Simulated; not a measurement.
# TiSi under changes of volume

One of the cells (14.630 Å³/atom); the others are scaled copies at fixed shape and fractional positions:

```xyz
2
Lattice="1.8162 -2.1176 0.0000 1.8162 2.1176 0.0000 0.0000 0.0000 3.8039" Properties=species:S:1:pos:R:3 pbc="T T T"
Ti    1.8162    0.0000    0.0000
Si    0.0000    0.0000    1.9020
```

The cell comes from a database or a generator and needn't be the stable form of this composition.

- Program: an electronic-structure code
- Functional: PBE
- Potentials or basis: built-in PAW
- Cutoff: 420 eV (not typed: the program's choice for these potentials)
- k mesh: 10 × 10 × 7
- Occupations: fermi-dirac, width 0.05 eV
- Spin: no spin polarisation

| volume (Å³/atom) | energy over the lowest point (meV/atom) | pressure (GPa) |
| --- | --- | --- |
| 13.752 | ? | ? |
| 14.045 | 10.98 | 6.1 |
| 14.337 | 2.70 | 3.0 |
| 14.630 | 0.00 | 0.1 |
| 14.922 | 2.35 | -2.6 |
| 15.215 | 9.25 | -4.9 |
| 15.508 | 20.26 | -7.1 |

**Question.** What does the run at 13.752 Å³/atom give?

**Answer.** Energy over the lowest point 25.36 meV/atom; pressure 9.6 GPa.

Worked out: A Birch-Murnaghan fit of order 3 (a polynomial in V^(-2/3)) to the other rows has its minimum at 14.63 Å³/atom with B0 = V·E''(V) = 138 GPa and B' = 4.2 at fixed shape and positions, which overstates the stiffness. It gives 25.53 meV/atom at 13.752 Å³/atom, against the run's 25.36, and -dE/dV = 9.8 GPa, against 9.6.

Energies are extrapolated to zero smearing.

Cost: 7 timed runs behind this (PBE single point; inputs of 2 atoms) needed 1.9 to 2.8 s of wall time each (median 2.7 s), on 2 threads of Arm Neoverse N1. Launch command: `dft run input.yaml --threads 2 --pin off --max-ram 5120MiB --backend cpu --events-out ev --progress --plain --runs-dir out`. The hosts were shared, so the times are rough. The program was a development build.
